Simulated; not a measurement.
Runs of the program on YS. It takes space group Fm-3m (No. 225, cubic). The conventional cell has a = 5.487 Å, b = 5.487 Å, c = 5.487 Å, α = 90.00°, β = 90.00°, γ = 90.00°. Around Y (site symmetry m-3m) lie 6 S at 2.74 Å. S (site symmetry m-3m) has 6 Y at 2.74 Å as nearest neighbours.

| task | level | U | cell | smearing | hubbard projectors | double counting | points for each segment of the path | gap on the mesh (eV) | pressure (GPa) | relaxed volume (Å³/atom) |
| --- | --- | --- | --- | --- | --- | --- | --- | --- | --- | --- |
| relaxation of cell and atoms | PBEsol+U | Y d U = 3 eV | relaxed | fermi-dirac 0.05 eV | ortho-atomic (the default) | fll (the default) | - | none | 0.0 | 21.18 |
| density of states | BLYP | - | as given | fermi-dirac 0.1 eV | - | - | - | none | 7.1 | - |
| relaxation of cell and atoms | PBEsol+U | Y d U = 4 eV | relaxed | fermi-dirac 0.05 eV | ortho-atomic (the default) | fll (the default) | - | none | 0.0 | (b) |
| relaxation of cell and atoms | PBEsol+U | Y d U = 6 eV | relaxed | fermi-dirac 0.05 eV | ortho-atomic (the default) | fll (the default) | - | none | 0.0 | 22.36 |
| relaxation of cell and atoms | PBEsol+U | Y d U = 5 eV | relaxed | fermi-dirac 0.05 eV | ortho-atomic (the default) | fll (the default) | - | none | 0.0 | (a) |
| band structure | PBEsol | - | as given | fermi-dirac 0.05 eV | - | - | 14 | none | -1.4 | - |
| relaxation of the atoms | PBEsol | - | atoms relaxed from: atoms moved at random, drawn with an rms of 0.05 Å | fermi-dirac 0.1 eV | - | - | - | none | -1.4 | - |
| relaxation of cell and atoms | PBEsol+U | Y d U = 2 eV | relaxed | fermi-dirac 0.05 eV | ortho-atomic (the default) | fll (the default) | - | none | 0.0 | 20.89 |

Alike in all rows: potentials or basis built-in PAW; no spin polarisation; k mesh 8 × 8 × 8; cutoff (eV) 420.

Q: Fill in the values left out.

A: (a) 21.89; (b) 21.50.

Caveats: the PAW data sets come from PBE, with cores solved anew for the run's functional, which leaves a small shift of forces and pressure; the plane-wave basis is chosen anew once the cell has moved, so the energies of steps on either side of that aren't comparable (some runs); U without spin polarisation on a metal has little footing (some runs); the potentials were made for another functional, which shifts forces and pressure (some runs).

A k mesh can miss the band edges, and the runs leave out spin-orbit coupling on Y.

A gap of «none» marks a metal or a gap under the smearing width.

Not every run made on this cell is shown here.

Cost: 8 timed runs behind this (inputs of 2 atoms) needed 2 to 35 s of wall time each (median 3.9 s), on 1 to 2 threads of various Arm Neoverse and Intel Xeon processors. For example: PBEsol band structure, 2.4 s on 2 threads; PBEsol+U cell relaxation (5 runs), 3.2 to 4.7 s each on 2 threads; PBEsol relaxation, 35 s on one thread. Launch command of the longest: `dft run input.yaml --threads 1 --pin off --max-ram 3584MiB --backend cpu --events-out ev --progress --plain --runs-dir out`. The times give a sense of scale, and aren't a controlled comparison. The hosts were shared, so the times are rough. The program was a development build.
